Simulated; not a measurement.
## HfO2 with sulfur replacing O — gradients around a point defect

Defect: sulfur replacing O, neutral cell, 24 atoms; a supercell of HfO2 (fluorite type, Fm-3m) built from an entry of the Crystallography Open Database (COD), with the ions relaxed around the defect (PBE).

```cif
data_Hf8SO15
_symmetry_space_group_name_H-M 'F-43m'
_symmetry_Int_Tables_number 216
_cell_length_a 10.2300
_cell_length_b 10.2300
_cell_length_c 10.2300
_cell_angle_alpha 90.000
_cell_angle_beta 90.000
_cell_angle_gamma 90.000
loop_
_atom_site_label
_atom_site_type_symbol
_atom_site_symmetry_multiplicity
_atom_site_Wyckoff_symbol
_atom_site_fract_x
_atom_site_fract_y
_atom_site_fract_z
Hf1 Hf 16 e 0.3670 0.1330 0.3670
Hf4 Hf 16 e 0.8775 0.8775 0.6225
S S 4 a 0.5000 0.0000 0.5000
O10 O 24 g 0.7500 0.0052 0.7500
O16 O 4 b 0.0000 0.5000 0.0000
O17 O 4 d 0.7500 0.7500 0.7500
O18 O 24 f 0.0000 0.7409 0.0000
O24 O 4 c 0.2500 0.2500 0.2500
```

One atom of each set is listed; the run and its k-mesh use a cell of 24 atoms with edges of 7.23, 7.23, 7.23 Å.

Computed with an electronic-structure code: DFT, PBE, plane waves and PAW, scalar-relativistic, 420 eV cutoff, Γ-centred 3×3×3 k-points, Fermi–Dirac smearing 0.01 eV.

Conventions: |V_zz| ≥ |V_yy| ≥ |V_xx|, η = (V_xx − V_yy)/V_zz, C_Q = eQV_zz/h.

Moments used: Q(33S) = -69.40 mb; Q(177Hf) = 3365 mb; Q(17O) = -25.58 mb.

Task: What gradients do the nuclei at and around the defect feel?

Result: The run is not spin-polarised.

| site | atoms alike | distance (Å) | to the next image (Å) | V_zz (10²¹ V/m²) | η | C_Q (MHz) |
| --- | --- | --- | --- | --- | --- | --- |
| S | 1 | 0.00 | 7.23 | 0.00 | – | 0 |
| Hf1 | 4 | 2.36 | 5.48 | -14.08 | 0.00 | -1146 |
| O18 | 6 | 2.65 | 5.68 | -0.81 | 0.57 | 0.502 |
| O10 | 6 | 3.62 | 3.62 | 0.63 | 0.18 | -0.389 |
| Hf4 | 4 | 4.25 | 4.25 | -0.40 | 0.00 | -32.6 |
| O17 | 1 | 4.43 | 4.43 | 0.00 | – | 0 |
| O24 | 1 | 4.43 | 4.43 | 0.00 | – | 0 |
| O16 | 1 | 5.12 | 5.12 | 0.00 | – | 0 |

In the pure host every site is cubic and has no gradient, so all of these come from the defect and its images.

The impurity has 4 Hf at 2.36 Å.

The defect repeats with the cell of 24 atoms, so it feels its images. O10, Hf4, O17, O24 and O16 lie about as near to a second image as to the first, so V_zz and η there (zeros too) aren't those beside a lone defect. The relaxation keeps the site symmetry -43m of the start, so the impurity can't leave its site; a start off the site could end lower. This high-symmetry form of HfO2 is unstable when cold, to shifts of the oxygen columns, towards the tetragonal form. The symmetry of the cell holds that distortion back, wholly or in part, and it would change the field gradients, the more the larger the distortion. Without spin–orbit coupling the gradients at and beside Hf can be off by some per cent, at some sites by more. The cell keeps the host's lattice, and with the defect in it the PBE pressure is 12 GPa.

Time and hardware: the run behind this (24 atoms in its input) took 1.7 min (wall time) on one thread of Intel Xeon Platinum 8488C (Sapphire Rapids). Launch command: `dft run input.yaml --threads 1 --pin off --max-ram 3072MiB --backend cpu --events-out ev --progress --plain --runs-dir out`. The machine was shared, and the program was a development build.
